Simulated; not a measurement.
Nb2SnC:

```
Sn Nb C
1.0
     3.28321    0.00000    0.00000
    -1.64160    2.84334    0.00000
     0.00000    0.00000   13.76861
Sn Nb C
2 4 2
Direct
  0.66667 0.33333 0.25000
  0.33333 0.66667 0.75000
  0.66667 0.33333 0.91668
  0.66667 0.33333 0.58332
  0.33333 0.66667 0.41668
  0.33333 0.66667 0.08332
  0.00000 0.00000 0.50000
  0.00000 0.00000 0.00000
```

The cell comes from a database or a generator and needn't be the stable form of this composition.

```yaml
Program: an electronic-structure code
Task: relaxation of cell and atoms
Functional: PBEsol
Potentials_or_basis: built-in PAW
Cutoff: "420 eV (not typed: the program's choice for these potentials)"
k_mesh: 9 × 9 × 2
Occupations: fermi-dirac, width 0.05 eV
Spin: no spin polarisation
```

At the start: volume 16.07 Å³/atom.

Q: How do energy, volume and symmetry change on relaxing?

A: It ends after 6 steps and the volume is 15.57 Å³/atom (-3.1 %); space group P6_3/mmc (No. 194, to 0.05 Å).

Step by step:
| step | energy change (eV) | largest force (eV/Å) | volume (Å³) |
| --- | --- | --- | --- |
| 1 | 0.0000 | 0.5495 | 128.53 |
| 2 | -0.0151 | 0.1620 | 120.14 |
| 3 | -0.1036 | 0.0613 | 124.68 |
| 4 | -0.1038 | 0.0517 | 124.65 |
| 5 | -0.1043 | 0.0012 | 124.54 |
| 6 | -0.1020 | 0.0011 | 124.54 |

Final structure:
```
CELL_PARAMETERS angstrom
3.23294 0.00000 0.00000
-1.61647 2.79981 0.00000
0.00000 0.00000 13.75882
ATOMIC_POSITIONS crystal
Sn 0.66667 0.33333 0.25000
Sn 0.33333 0.66667 0.75000
Nb 0.66667 0.33333 0.91748
Nb 0.66667 0.33333 0.58252
Nb 0.33333 0.66667 0.41748
Nb 0.33333 0.66667 0.08252
C 0.00000 0.00000 0.50000
C 0.00000 0.00000 0.00000
```

Caveat: the plane-wave basis is chosen anew once the cell has moved, so the energies of steps on either side of that aren't comparable; the PAW data sets come from PBE, with cores solved anew for the run's functional, which leaves a small shift of forces and pressure.

The PBEsol cell relaxation behind this (8 atoms in its input) took 14 s on 4 threads of Arm Neoverse V2, with a peak memory of 0.57 GiB. Launch command: `dft run input.yaml --threads 4 --pin off --max-ram 11264MiB --backend cpu --events-out ev --progress --plain --runs-dir out`. The host was shared, and the program was a development build.
